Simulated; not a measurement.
Kick test of a cell of TiSe2

It was relaxed at this level from a cell from COD that may be a prediction.

Level of theory: DFT PBE, scalar-relativistic, plane waves, PAW. Plane waves to 420 eV, a k mesh through Γ of 18×18×8 on the computed 3-atom cell and Gaussian smearing (0.10 eV); no spin polarisation.

The cell below (3 atoms, space group P-3m1 (No. 164)) is relaxed within its symmetry.

```
Ti Se
1.0
     3.53973    0.00000    0.00000
    -1.76987    3.06550    0.00000
     0.00000    0.00000    6.73768
Ti Se
1 2
Direct
  0.00000 0.00000 0.00000
  0.33333 0.66667 0.22989
  0.66667 0.33333 0.77011
```

For the test a repeat of it with 6 atoms (edges 3.54, 3.54, 13.48 Å) was strained at random (σ = 1.5 % a component), the atoms were moved at random (σ = 0.05 Å), and all was relaxed again on a coarse 6×6×2 mesh (in the run’s order of axes) with 0.20 eV smearing, with no symmetry imposed.

No dispersion correction is applied, so the spacing and binding between layers, chains or molecules are poorly described.

Task: Does it come back?

Result: It returns, within 1 meV/atom of the unmoved cell on that mesh and with the same symmetry when read at 0.1 Å (P-1 at 0.01 Å, so small strains and shifts remain). So it is stable against the distortions that fit this cell and that this random move excites. Modes that don't fit the cell aren't tested.

Wall times, where recorded: PBE single point (6 atoms), 8.3 s; PBE cell relaxation (2 runs, 3 to 6 atoms), 1.7 to 4.7 min each. They ran on one thread of Arm Neoverse N1. Launch command: `dft run input.yaml --threads 1 --pin off --max-ram 2560MiB --backend cpu --events-out ev --progress --plain --runs-dir out`. The times give a sense of scale, and aren't a controlled comparison. The hosts were shared, and the program was a development build.
